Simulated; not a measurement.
# Rh3Ge: pressure against volume

Rh3Ge, P6_3/mmc, a = 5.488 Å, c = 4.349 Å. The structure is a Materials Project entry; whether it is the stable form wasn't checked. The program: PBE, PAW, 420 eV, Γ-centred 9×9×8 mesh on 8 atoms, Gaussian smearing 0.10 eV; no spin polarisation. Shape and atoms are relaxed at each volume; pressure is positive in compression.

```tsv
V (Å³/atom)	P (GPa)
12.477	38.90
12.903	26.36
13.328	?
13.753	7.22
14.179	0.00
14.604	-5.98
15.029	-10.92
15.597	-16.19
```

Take V0 = 14.179 Å³/atom, fit the third-order Birch–Murnaghan form to the other rows, and predict the missing pressure.

With the Eulerian strain f = ½[(V0/V)^(2/3) − 1] and y = P/[3f(1 + 2f)^(5/2)], the form is the line y = B0 + 1.5 B0 (B0′ − 4) f. Rows (f, y): 0.04449, 235.5; 0.03244, 231.5; 0.01027, 222.7; -0.00975, 214.8; -0.01903, 210.8; -0.03078, 205.5. Means f = 0.004607, y = 220.13; Σ(Δf)² = 0.004414, ΣΔfΔy = 1.759; the slope is their ratio. y = 218.3 + 398.4 f GPa, so B0 = 218.3 GPa and B0′ = 4 + 2 × (398.4)/(3 × 218.3) = 5.22. At V = 13.328, f = 0.02106, y = 226.69 and P = 15.88 GPa. The run gave 15.92 GPa, so the fit is 0.04 GPa too low, within the rms miss on the fitted rows (0.04 GPa).

Cost: 8 runs of about 19 core-minutes in all, on Arm Neoverse V1 (shared hosts).